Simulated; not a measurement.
# MgSe (P6_3mc): a series of runs

Aim: see how the results for MgSe move with the level of theory and the settings. Levels: LDA, PBE. Tasks: band structure.

Everything below comes from runs of the program. Logs are shortened: lines on timing, memory, paths and dates and some standing lists are left out, and cuts for length are marked.

## Step 1: The structure

Symmetry: P6_3mc, No. 186, hexagonal system. The conventional cell has a = 4.221 Å, b = 4.221 Å, c = 6.817 Å, α = 90.00°, β = 90.00°, γ = 120.00°. Around Se (site symmetry 3m) lie 4 Mg at 2.57 to 2.58 Å. Mg (site symmetry 3m) is surrounded by 4 Se at 2.57 to 2.58 Å.

The cell comes from a database or a generator and needn't be the stable form of this composition.

## Step 2: Band structure, LDA

File input.yaml:

```yaml
crystal:
  lattice:
    - [4.2214672133, 0.0, 0.0]
    - [-2.1107336067, 3.655897848, 0.0]
    - [0.0, 0.0, 6.81671783]
  atoms:
    - { symbol: Se, position: [0.3333333333, 0.6666666667, 0.37668776] }
    - { symbol: Se, position: [0.6666666667, 0.3333333333, 0.87668776] }
    - { symbol: Mg, position: [0.3333333333, 0.6666666667, 0.99831224] }
    - { symbol: Mg, position: [0.6666666667, 0.3333333333, 0.49831224] }
hamiltonian:
  xc: lda
  pseudopotentials: { kind: paw }
kpoints:
  mp_grid: { grid: [7, 7, 4] }
  band_path:
    path:
      - [[0.0, 0.0, 0.0], [0.5, 0.0, 0.0], [0.3333333333, 0.3333333333, 0.0], [0.0, 0.0, 0.0], [0.0, 0.0, 0.5], [0.5, 0.0, 0.5], [0.3333333333, 0.3333333333, 0.5], [0.0, 0.0, 0.5]]
      - [[0.5, 0.0, 0.5], [0.5, 0.0, 0.0]]
      - [[0.3333333333, 0.3333333333, 0.0], [0.3333333333, 0.3333333333, 0.5]]
    npoints: 14
scf:
  occupations: { method: fermi_dirac, width: 0.05 }
  n_extra_bands: 10
output:
  forces: true
  stress: true
  eigenvalues: true
  fatbands: true
```

Potentials or basis: built-in PAW.

Started as:

```console
$ dft run input.yaml --threads 2 --pin off --max-ram 5632MiB --backend cpu --events-out ev --progress --plain --runs-dir out
```

The log of the run:

```text
Warning: RAYON_NUM_THREADS=2 ignored (pool sized by the plan → 2); use --threads N
scf.n_extra_bands = 10 over 26 filled bands (N_el = 52.0): the run solves 36 bands
Engine: dft, x86_64-unknown-linux-gnu
Pseudopotentials: kind: paw
Pseudopotential: Se, paw, valence charge 16, recommended cutoff 420 eV (normal), Se.paw
Pseudopotential: Mg, paw, valence charge 10, recommended cutoff 420 eV (normal), Mg.paw
Functional definition: SPW92
  exchange = slater_x
  correlation = pw_c
Crystal: 4 atoms, lattice volume = 105.204 Å³
Basis set: ecut = 420 eV, 2033 PW (Γ)
Bands: 36, of which v1, the nominal top of the filled ones, is band 26 counted from 1 (25 counted from 0)
Symmetry: 12 space group operations
Space group: P63mc (ITA 186), of the structure as read, at distance tolerance 4.7e-5 Å
k-points: 24 of 196 (time reversal used)
Non-local potential: Se, projectors of the file, l = 0: 2, l = 1: 2, l = 2: 3, l = 3: 1
Non-local potential: Mg, projectors of the file, l = 0: 3, l = 1: 2, l = 2: 1
PAW form: soft (Blöchl's): semilocal exchange-correlation on the pseudo side does not see the compensation charge
PAW frozen core: Se, regenerated for the run's functional, and the local potential with it (the file was generated under x = pbe(κ = 0.804, μ = 0.2195149727645171), c = pbe(β = 0.06672455060314922))
PAW frozen core: Mg, regenerated for the run's functional, and the local potential with it (the file was generated under x = pbe(κ = 0.804, μ = 0.2195149727645171), c = pbe(β = 0.06672455060314922))
PAW one-centre angular grid: Se, 590 points (default); XC on 64 Gauss nodes
PAW one-centre angular grid: Mg, 110 points (default); XC on 64 Gauss nodes
Initial density: superposition of atomic densities (neutral atoms: chi_scale 0, normalization atom), corrected by the library's trained network
Initial wavefunctions: pseudopotential atomic-orbital guess
Functional: x = slater, c = lda
SCF iter   1: F=—  HF=-14574.680798 eV  |F-HF|=—  |Δ(HF+E_count)|=         —  Δρ=5.31e-3  dr2=1.24e-2  ethr=1.77e-3  ⟨swp⟩=6.6  Hψ=4019  notcnv=0  defer=12
preconditioner: auto → Resta (q_TF=auto, 2.426 Å⁻¹)  ε∞=2.7  [insulator: Δε(μ)=2.384 eV  Ē_g=11.200 eV  σ=0.050 eV  W_gap=1.00  n_scr=22 (ndim 8)  ℏωp=14.5 eV  f_vac=0.117  D(μ)=0.00/eV (n_scr^D=0)  ε∞_Penn≈2.7]
SCF iter   2: F=—  HF=-14574.672825 eV  |F-HF|=—  |Δ(HF+E_count)|=   7.97e-3  Δρ=2.41e-3  dr2=3.39e-3  ethr=2.39e-5  ⟨swp⟩=2.0  Hψ=1829  notcnv=0  defer=66
SCF iter   3: F=—  HF=-14574.671964 eV  |F-HF|=—  |Δ(HF+E_count)|=   8.61e-4  Δρ=6.03e-4  dr2=3.21e-4  ethr=6.52e-6  ⟨swp⟩=2.0  Hψ=1206  notcnv=0  defer=66
SCF iter   4: F=—  HF=-14574.671946 eV  |F-HF|=—  |Δ(HF+E_count)|=   1.86e-5  Δρ=6.43e-5  dr2=4.45e-6  ethr=6.17e-7  ⟨swp⟩=2.0  Hψ=904  notcnv=0  defer=66
SCF iter   5: F=—  HF=-14574.671943 eV  |F-HF|=—  |Δ(HF+E_count)|=   2.45e-6  Δρ=3.01e-5  dr2=7.74e-7  ethr=8.55e-9  ⟨swp⟩=2.0  Hψ=1362  notcnv=0  defer=66
SCF iter   6: F=-14574.671944 eV  HF=-14574.671944 eV  |F-HF|=4.44e-8  |Δ(HF+E_count)|=   6.42e-7  Δρ=6.29e-6  dr2=5.90e-8  ethr=1.92e-10  ⟨swp⟩=7.6  Hψ=4087  notcnv=0
SCF 1 converged in 6 iterations: F = -14574.671944 eV  dr2 = 5.90e-8
NSCF: frozen V_eff on 129 k-points
SCF converged after 6 iterations
Free energy (F): -14574.671944 eV
Harris-Foulkes:  -14574.671944 eV  (|F-HF|=4.44e-8)
Internal energy: -14574.671944 eV  (E = F + TS)
E sigma→0 (E₀):  -14574.671944 eV
Fermi energy:    5.198180 eV
--- Per-component energies (eV) ---
  E_band       = -1561.446924
  E_kinetic    = 392.959443
  E_local      = -8849.312354  (includes V_loc(G=0)·N_el)
  E_nonlocal   = -987.628544
  E_hartree    = 3892.328908
  E_xc         = -266.106495
  E_vxc        = -273.615933  (∫ρ·V_xc dr)
  E_paw        = -4195.519610  (= ΣΔE_a)
  E_vpaw       = 371.488395  (= ΣTr[D̂ρ^β])
  E_aug_tail   = -0.001185  (compensation charges beyond the density's cutoff)
  E_ewald      = -4566.127790
  E_core_change = 4.735683  (= ΣΔE_core)
  E_smearing   = -0.000000  (= −TS)
  E_closure    = 0.000000  (closes the sum)
  Σ components = -14574.671944   (vs F -14574.671944, Δ=0.00e0)
--- Forces (eV/Å), atoms counted from 1 ---
  atom   1  Se     0.00000000    -0.00000000     0.00786642
  atom   2  Se    -0.00000000     0.00000000     0.00786642
  atom   3  Mg     0.00000000    -0.00000000    -0.00786221
  atom   4  Mg    -0.00000000     0.00000000    -0.00786221
  max |Σ_I F_I| component: 8.43e-6 eV/Å
--- Stress (GPa, compression-positive) ---
       -1.808511       0.000000      -0.000000
       -0.000000      -1.808511      -0.000000
       -0.000000       0.000000      -1.820756
  P = ⅓ Tr σ = -1.8126 GPa (-18.126 kbar)
--- Band table (eV; the first three rows and the last of 24) ---
  k-point 0: bands = ["-69.7682", "-69.7682", "-41.8268", "-41.8268", "-41.8268", "-41.8268", "-41.8263", "-41.8259", "-41.8221", "-41.8221", "-41.8220", "-41.8220", "-37.1971", "-37.1953", "-37.1943", "-37.1943", "-37.1940", "-37.1940", "-7.7752", "-7.1963", "0.6676", "3.4661", "3.4661", "3.9078", "3.9078", "3.9675", "6.3614", "7.6931", "10.6466", "10.6466", "11.2078", "11.6855", "11.6855", "12.5248", "12.6415", "12.6415"]
  k-point 1: bands = ["-69.7682", "-69.7682", "-41.8268", "-41.8268", "-41.8268", "-41.8268", "-41.8262", "-41.8260", "-41.8221", "-41.8221", "-41.8220", "-41.8220", "-37.1968", "-37.1955", "-37.1943", "-37.1943", "-37.1941", "-37.1941", "-7.6995", "-7.2917", "1.0025", "3.1403", "3.5265", "3.5265", "3.8386", "3.8386", "7.1635", "7.8263", "10.6420", "10.6420", "10.8126", "11.3340", "11.3340", "11.7969", "13.2267", "13.2267"]
  k-point 2: bands = ["-69.7682", "-69.7682", "-41.8268", "-41.8268", "-41.8268", "-41.8268", "-41.8261", "-41.8261", "-41.8221", "-41.8221", "-41.8221", "-41.8221", "-37.1962", "-37.1962", "-37.1942", "-37.1942", "-37.1942", "-37.1942", "-7.5052", "-7.5052", "1.9109", "1.9109", "3.6781", "3.6781", "3.6781", "3.6781", "7.9281", "7.9281", "10.7754", "10.7754", "10.8470", "10.8470", "10.8470", "10.8470", "14.6596", "14.6596"]
  k-point 23: bands = ["-69.7682", "-69.7682", "-41.8266", "-41.8266", "-41.8265", "-41.8265", "-41.8260", "-41.8260", "-41.8221", "-41.8221", "-41.8220", "-41.8220", "-37.1963", "-37.1963", "-37.1951", "-37.1951", "-37.1948", "-37.1948", "-7.0944", "-7.0944", "1.0418", "1.0418", "2.1273", "2.1273", "3.3754", "3.3754", "8.7388", "8.7388", "9.9502", "9.9502", "11.3750", "11.3750", "12.2504", "12.2504", "14.3129", "14.3129"]
```

Run time: 26 s. Hardware: 2 threads of Intel Xeon at 2.70GHz, shared host; peak memory 0.51 GiB.

Results:

```yaml
Free_energy: -14574.6719 eV
Pressure: -1.8 GPa
Largest_force: 0.008 eV/Å
Band_gap_on_the_k_mesh: 2.39 eV, direct
Band_gap_along_the_path: 2.39 eV, direct
```

Forces on the atoms (eV/Å):
```
Se   0.000  0.000  0.008
Se   0.000  0.000  0.008
Mg   0.000  0.000 -0.008
Mg   0.000  0.000 -0.008
```

Levels at the corners of the path, in eV from the valence-band top:
| point | band 23 | band 24 | band 25 | band 26 | band 27 | band 28 | band 29 | band 30 |
| --- | --- | --- | --- | --- | --- | --- | --- | --- |
| Γ | -0.50 | -0.06 | -0.06 | 0.00 | 2.39 | 3.73 | 6.68 | 6.68 |
| M | -1.95 | -1.22 | -0.97 | -0.43 | 4.01 | 4.51 | 4.99 | 6.76 |
| K | -2.44 | -1.39 | -1.39 | -1.37 | 4.22 | 6.65 | 6.70 | 6.70 |
| Γ | -0.50 | -0.06 | -0.06 | 0.00 | 2.39 | 3.73 | 6.68 | 6.68 |
| A | -0.29 | -0.29 | -0.29 | -0.29 | 3.96 | 3.96 | 6.81 | 6.81 |
| L | -0.87 | -0.87 | -0.85 | -0.85 | 3.87 | 3.87 | 5.45 | 5.45 |
| H | -2.00 | -2.00 | -0.56 | -0.56 | 4.87 | 4.87 | 5.82 | 5.82 |
| A | -0.29 | -0.29 | -0.29 | -0.29 | 3.96 | 3.96 | 6.81 | 6.81 |
| L | -0.87 | -0.87 | -0.85 | -0.85 | 3.87 | 3.87 | 5.45 | 5.45 |
| M | -1.95 | -1.22 | -0.97 | -0.43 | 4.01 | 4.51 | 4.99 | 6.76 |
| K | -2.44 | -1.39 | -1.39 | -1.37 | 4.22 | 6.65 | 6.70 | 6.70 |
| H | -2.00 | -2.00 | -0.56 | -0.56 | 4.87 | 4.87 | 5.82 | 5.82 |

Caveat: the PAW data sets come from PBE, with cores solved anew for the run's functional, which leaves a small shift of forces and pressure. LDA gaps usually lie below the measured ones, often by a third to a half.

## Step 3: Band structure, PBE

input.yaml, as its differences from that of step 2:

```diff
@@ -11,3 +11,3 @@
 hamiltonian:
-  xc: lda
+  xc: pbe
   pseudopotentials: { kind: paw }
@@ -28,2 +28,2 @@
   eigenvalues: true
-  fatbands: true
+  fatbands: false
```

Potentials or basis: built-in PAW.

Started as:

```console
$ dft run input.yaml --threads 2 --pin off --max-ram 5632MiB --backend cpu --events-out ev --progress --plain --runs-dir out
```

The log of the run:

```text
Warning: RAYON_NUM_THREADS=2 ignored (pool sized by the plan → 2); use --threads N
scf.n_extra_bands = 10 over 26 filled bands (N_el = 52.0): the run solves 36 bands
[... 3 set-up lines as earlier in the session ...]
[... 61 lines left out ...]
  P = ⅓ Tr σ = 1.1244 GPa (11.244 kbar)
--- Band table (eV; the first three rows and the last of 24) ---
  k-point 0: bands = ["-70.2186", "-70.2186", "-41.3486", "-41.3486", "-41.3485", "-41.3485", "-41.3483", "-41.3479", "-41.3440", "-41.3440", "-41.3439", "-41.3439", "-36.9754", "-36.9737", "-36.9723", "-36.9723", "-36.9720", "-36.9720", "-7.4512", "-6.8700", "0.9770", "3.7230", "3.7230", "4.1597", "4.1597", "4.2203", "6.8863", "8.1547", "11.0351", "11.0351", "11.5900", "12.0563", "12.0563", "12.9692", "12.9692", "13.0061"]
  k-point 1: bands = ["-70.2186", "-70.2186", "-41.3485", "-41.3485", "-41.3485", "-41.3485", "-41.3482", "-41.3480", "-41.3440", "-41.3440", "-41.3439", "-41.3439", "-36.9752", "-36.9739", "-36.9723", "-36.9723", "-36.9721", "-36.9721", "-7.3752", "-6.9658", "1.3121", "3.4317", "3.7828", "3.7828", "4.0913", "4.0913", "7.6555", "8.2905", "11.0259", "11.0259", "11.2111", "11.7080", "11.7080", "12.2628", "13.5565", "13.5565"]
  k-point 2: bands = ["-70.2186", "-70.2186", "-41.3485", "-41.3485", "-41.3485", "-41.3485", "-41.3481", "-41.3481", "-41.3440", "-41.3440", "-41.3440", "-41.3440", "-36.9745", "-36.9745", "-36.9722", "-36.9722", "-36.9722", "-36.9722", "-7.1803", "-7.1803", "2.2181", "2.2181", "3.9327", "3.9327", "3.9327", "3.9327", "8.4048", "8.4048", "11.2048", "11.2048", "11.2256", "11.2256", "11.2256", "11.2256", "14.9807", "14.9807"]
  k-point 23: bands = ["-70.2186", "-70.2186", "-41.3484", "-41.3484", "-41.3482", "-41.3482", "-41.3480", "-41.3480", "-41.3440", "-41.3440", "-41.3440", "-41.3440", "-36.9746", "-36.9746", "-36.9731", "-36.9731", "-36.9728", "-36.9728", "-6.7679", "-6.7679", "1.3459", "1.3459", "2.4178", "2.4178", "3.6368", "3.6368", "9.1638", "9.1638", "10.3735", "10.3735", "11.7862", "11.7862", "12.6403", "12.6403", "14.7452", "14.7452"]
```

Run time: 15 s. Hardware: 2 threads of Intel Xeon at 2.70GHz, shared host; peak memory 0.52 GiB.

Results:

- Free energy: -14790.7968 eV
- Pressure: 1.1 GPa
- Largest force: 0.011 eV/Å
- Band gap on the k mesh: 2.67 eV, direct
- Band gap along the path: 2.67 eV, direct

Forces on the atoms (eV/Å):
```
Se   0.000  0.000  0.011
Se   0.000  0.000  0.011
Mg   0.000  0.000 -0.011
Mg   0.000  0.000 -0.011
```

Levels at the corners of the path, in eV from the valence-band top:
```csv
point,band 23,band 24,band 25,band 26,band 27,band 28,band 29,band 30
Γ,-0.50,-0.06,-0.06,0.00,2.67,3.93,6.81,6.81
M,-1.91,-1.20,-0.95,-0.43,4.19,4.69,5.16,6.88
K,-2.39,-1.36,-1.36,-1.35,4.39,6.83,6.86,6.86
Γ,-0.50,-0.06,-0.06,0.00,2.67,3.93,6.81,6.81
A,-0.29,-0.29,-0.29,-0.29,4.18,4.18,6.98,6.98
L,-0.85,-0.85,-0.84,-0.84,4.07,4.07,5.60,5.60
H,-1.96,-1.96,-0.56,-0.56,5.03,5.03,6.00,6.00
A,-0.29,-0.29,-0.29,-0.29,4.18,4.18,6.98,6.98
L,-0.85,-0.85,-0.84,-0.84,4.07,4.07,5.60,5.60
M,-1.91,-1.20,-0.95,-0.43,4.19,4.69,5.16,6.88
K,-2.39,-1.36,-1.36,-1.35,4.39,6.83,6.86,6.86
H,-1.96,-1.96,-0.56,-0.56,5.03,5.03,6.00,6.00
```
